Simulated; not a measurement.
**From the elastic tensor of YHg to moduli and sound speeds**

Level of theory: DFT PBE, scalar-relativistic, plane waves, PAW. Cutoff 420 eV, 12×12×12 k-points (Γ-centred), Fermi-Dirac smearing of 0.15 eV. No spin polarisation.

It takes space group Pm-3m (No. 221, cubic). Conventional cell: a = 3.727 Å, b = 3.727 Å, c = 3.727 Å, α = 90.00°, β = 90.00°, γ = 90.00°. Y (site symmetry m-3m) has 8 Hg at 3.23 Å as nearest neighbours. Hg (site symmetry m-3m) has 8 Y at 3.23 Å as nearest neighbours.

In a metal, frequencies and elastic constants depend on the k mesh and the smearing, soft modes and shear constants most. Spin–orbit coupling is left out, which can shift energies with elements as heavy as these.

Relaxed-ion constants (GPa, on the Cartesian axes of the calculation):
```
88.3 53.0 53.0  0.0  0.0  0.0
53.0 88.3 53.0  0.0  0.0  0.0
53.0 53.0 88.3  0.0  0.0  0.0
 0.0  0.0  0.0 35.0  0.0  0.0
 0.0  0.0  0.0  0.0 35.0  0.0
 0.0  0.0  0.0  0.0  0.0 35.0
```

Density 9.285 g/cm³; 2 atoms in 51.77 Å³.

The values that follow are for a polycrystal of randomly turned grains, by Hill's mean where one number stands.

With S = C⁻¹: B_V = (C11+C22+C33+2(C12+C13+C23))/9, G_V = (C11+C22+C33−C12−C13−C23+3(C44+C55+C66))/15, 1/B_R = S11+S22+S33+2(S12+S13+S23), 15/G_R = 4(S11+S22+S33−S12−S13−S23)+3(S44+S55+S66); Hill is their mean. Then v_l = √((B+4G/3)/ρ), v_t = √(G/ρ), v_m = [(2/v_t³+1/v_l³)/3]^(−1/3) and Θ = (ħ/k_B)·v_m·(6π²n/V)^(1/3) for n atoms in the volume V; E = 9BG/(3B+G), ν = (3B−2G)/(2(3B+G)) and A^U = 5G_V/G_R + B_V/B_R − 6.

- Bulk modulus, Voigt / Reuss / Hill: 64.8 / 64.8 / 64.8 GPa
- Shear modulus, Voigt / Reuss / Hill: 28.0 / 25.1 / 26.6 GPa
- Young's modulus: 70 GPa
- Poisson ratio: 0.320
- Pugh ratio B/G: 2.44 (over 1.75, the rule of thumb for ductile)
- Universal anisotropy index: 0.58
- Longitudinal and transverse sound speeds: 3285 and 1691 m/s
- Debye temperature from the mean sound speed: 191 K

Cost: the PBE elastic-constant run behind this (2 atoms in its input) needed 2.2 min of wall time on one thread (processor not recorded). The program was a development build.
